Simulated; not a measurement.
**AgBr under changes of volume**

One of the cells (23.644 Å³/atom); the others are scaled copies at fixed shape and fractional positions:

```xyz
2
Lattice="0.0000 2.8702 2.8702 2.8702 0.0000 2.8702 2.8702 2.8702 0.0000" Properties=species:S:1:pos:R:3 pbc="T T T"
Ag    0.0000    0.0000    0.0000
Br    2.8702    2.8702    2.8702
```

* Program: an electronic-structure code
* Functional: PBE
* Dispersion: D4
* Potentials or basis: all-electron LAPW, relativistic spinors
* Cutoff: 214 eV (chosen from the basis error)
* Basis error allowed: 0.001 eV/atom
* k mesh: 6 × 6 × 6
* Occupations: gaussian, width 0.05 eV
* Spin: spin-orbit coupling, no magnetisation

```tsv
volume (Å³/atom)	energy over the lowest point (meV/atom)	pressure (GPa)
22.225	12.94	3.3
22.698	5.23	2.0
23.171	1.06	0.9
23.644	0.00	-0.1
24.116	1.69	-1.0
24.589	?	?
25.062	12.01	-2.4
```

What does the run at 24.589 Å³/atom give?

Energy over the lowest point 5.78 meV/atom; pressure -1.8 GPa.

Worked out: A Birch-Murnaghan fit of order 3 (a polynomial in V^(-2/3)) to the other rows has its minimum at 23.58 Å³/atom with B0 = V·E''(V) = 47 GPa and B' = 5.4. It gives 5.79 meV/atom at 24.589 Å³/atom, against the run's 5.78, and -dE/dV = -1.8 GPa, against -1.8.

Energies are extrapolated to zero smearing.

Cost: 7 timed runs behind this (PBE+D4 single point with spin-orbit coupling; inputs of 2 atoms) took 36 to 38 s of wall time each (median 37 s), on one thread of Arm Neoverse V1. Launch command: `dft run input.yaml --threads 1 --pin off --max-ram 3072MiB --backend cpu --events-out ev --progress --plain --runs-dir out`. The hosts were shared, and the program was a development build.
